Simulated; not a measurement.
## Bands of Fe

```xyz
1
Lattice="-1.4315 1.4315 1.4315 1.4315 -1.4315 1.4315 1.4315 1.4315 -1.4315" Properties=species:S:1:pos:R:3 pbc="T T T"
Fe    0.0000    0.0000    0.0000
```

Conventional cell: a = 2.863 Å, b = 2.863 Å, c = 2.863 Å, α = 90.00°, β = 90.00°, γ = 90.00°. Fe (atom 1) is surrounded by 8 Fe at 2.48 Å.

Structure from Materials Project entry mp-13 (possibly hypothetical), not relaxed further.

Method: DFT, r2SCAN, all-electron LAPW, scalar-relativistic.

Settings: a Γ-centred 16×16×16 k mesh, Fermi–Dirac smearing of 0.08 eV, basis error target 1 meV/atom, spin-polarised from start moments Fe 3 μB, ending with a cell moment of 2.63 μB.

Points in fractions of the reciprocal vectors of this cell: Γ (0, 0, 0), H (0.5, -0.5, 0.5), N (0, 0, 0.5), P (0.25, 0.25, 0.25). The path joins them by straight lines in the order Γ–H–N–Γ–P–H–P–N; legs that retrace an earlier one aren't tabulated. Energies are in eV from the Fermi level.

Problem. Metal or insulator at this level of theory?

Solution. No gap opens: metallic or semimetallic.

Problem. Tabulate bands 4 to 9 of the spin-down channel, counted from the lowest band of the run, along the path.

Solution. 
```tsv
k (1/Å)	point	band 4	band 5	band 6	band 7	band 8	band 9
0.00	Γ	-52.32	-9.24	0.34	0.34	0.34	2.66
0.55		-52.36	-7.92	0.29	0.29	0.73	1.83
1.10		-52.47	-4.70	-0.13	0.63	0.63	1.70
1.65		-52.59	-2.63	-1.97	1.93	1.93	2.70
2.19	H	-52.64	-2.68	-2.68	3.13	3.13	3.13
2.58		-52.59	-2.47	-2.41	2.19	2.36	3.18
2.97		-52.48	-2.26	-1.84	0.56	1.40	3.29
3.36		-52.37	-3.09	-0.84	-0.65	1.94	3.40
3.75	N	-52.32	-3.57	-1.09	-0.11	2.46	2.95
4.13		-52.32	-4.50	-0.90	-0.48	2.38	2.88
4.52		-52.32	-6.74	-0.41	-0.17	1.72	2.25
4.91		-52.32	-8.57	0.11	0.26	0.72	2.43
5.30	Γ	-52.32	-9.24	0.34	0.34	0.34	2.66
5.77		-52.33	-8.24	0.05	0.05	1.00	2.54
6.25		-52.37	-5.62	-0.78	-0.78	2.61	2.61
6.72		-52.45	-2.64	-1.47	-1.47	2.87	2.87
7.20	P	-52.54	-1.64	-1.64	-1.64	3.00	3.00
7.67		-52.39	-1.87	-1.51	-1.51	2.79	2.79
8.15		-52.41	-1.67	-1.67	-0.96	2.47	2.47
8.62		-52.55	-2.32	-2.32	1.43	2.81	2.81
9.10	H	-52.64	-2.68	-2.68	3.13	3.13	3.13
11.00	P	-52.54	-1.64	-1.64	-1.64	3.00	3.00
11.27		-52.45	-1.97	-1.59	-1.46	2.90	2.99
11.55		-52.38	-2.68	-1.39	-1.02	2.70	2.98
11.82		-52.33	-3.32	-1.18	-0.44	2.52	2.96
12.10	N	-52.32	-3.57	-1.09	-0.11	2.46	2.95
```

Time and hardware: the run behind this took 22 s of wall time on one thread (processor not recorded). The program was a development build.
